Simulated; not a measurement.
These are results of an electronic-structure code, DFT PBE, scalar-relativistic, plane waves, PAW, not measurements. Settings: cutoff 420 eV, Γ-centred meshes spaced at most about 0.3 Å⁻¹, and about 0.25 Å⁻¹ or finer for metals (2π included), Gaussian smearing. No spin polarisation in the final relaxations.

Temperature and zero-point effects are left out.

Two relaxed structures of Al₃Ni₂:

A.

Space group Pm-3m (No. 221). a = 4.384 Å, b = 4.384 Å, c = 4.384 Å, α = 90.00°, β = 90.00°, γ = 90.00°
| atom | site | symmetry | x | y | z |
| --- | --- | --- | --- | --- | --- |
| Al | 3d | 4/mm.m | 0.5000 | 0.0000 | 0.0000 |
| Ni | 1b | m-3m | 0.5000 | 0.5000 | 0.5000 |
| Ni | 1a | m-3m | 0.0000 | 0.0000 | 0.0000 |

B.

Space group P4/mmm (No. 123). a = 3.876 Å, b = 3.876 Å, c = 4.897 Å, α = 90.00°, β = 90.00°, γ = 90.00°
| atom | site | symmetry | x | y | z |
| --- | --- | --- | --- | --- | --- |
| Al | 2f | mmm. | 0.5000 | 0.0000 | 0.0000 |
| Al | 1d | 4/mmm | 0.5000 | 0.5000 | 0.5000 |
| Ni | 2g | 4mm | 0.0000 | 0.0000 | 0.7291 |

**Question.** Which is lower in energy, and by how much?

**Answer.** B is lower, by 0.34 eV/atom. A has space group Pm-3m (No. 221), 16.9 Å³/atom and no gap on its mesh; B has space group P4/mmm (No. 123), 14.7 Å³/atom and no gap. Counting all near atoms (those within 1.25 times the shortest distance at each site; a plus sign parts nearer from farther groups; a slash parts the counts of unlike sites), A has Al 2, Ni 6/12+8 and B has Al 4+4/16, Ni 5+1. The denser one is the lower, and pressure would at first widen the difference. Both come from invented guesses. A third cell relaxed alike, in P-3m1 (a Materials Project cell), lies 0.43 eV/atom below the lower of the two.

Trial moments died out on the coarse mesh in Pm-3m and P4/mmm; another magnetic start might hold. Cells relaxed within their symmetry can be saddle points.

B's advantage of 0.34 eV/atom probably reflects how poorly A accommodates its nickel. A is a perovskite-like arrangement in which one Ni is squeezed inside an Al octahedron, while the other sits in a cage too large for it, with only distant neighbours. Each Al is left with just two close Ni contacts. Cohesion in nickel aluminides owes much to mixing of Ni d with Al s and p states, which favours many Ni–Al contacts of normal length. B provides these more evenly and packs more densely, but it still has short Ni–Ni pairs and one loosely held Al.

The P-3m1 cell, lower by a further 0.43 eV/atom, fits the known structure of Al₃Ni₂, a CsCl-type derivative with ordered vacancies on the Ni sublattice. It keeps Ni surrounded by Al and avoids both compromises. B is therefore only the better of two unfavourable arrangements, not a ground-state candidate. The comparison doesn't test any of the cells against decomposition into neighbouring Al–Ni phases.

Wall-clock times with 5 atoms in the input, where recorded: PBE single point (2 runs), 5.7 to 27 s each; PBE cell relaxation (3 runs), 20 to 60 s each. They ran on one thread of Arm Neoverse V1. Launch command: `dft run input.yaml --threads 1 --pin off --max-ram 2560MiB --backend cpu --events-out ev --progress --plain --runs-dir out`. Each time covers all that its run computed. The hosts were shared, and the program was a development build.
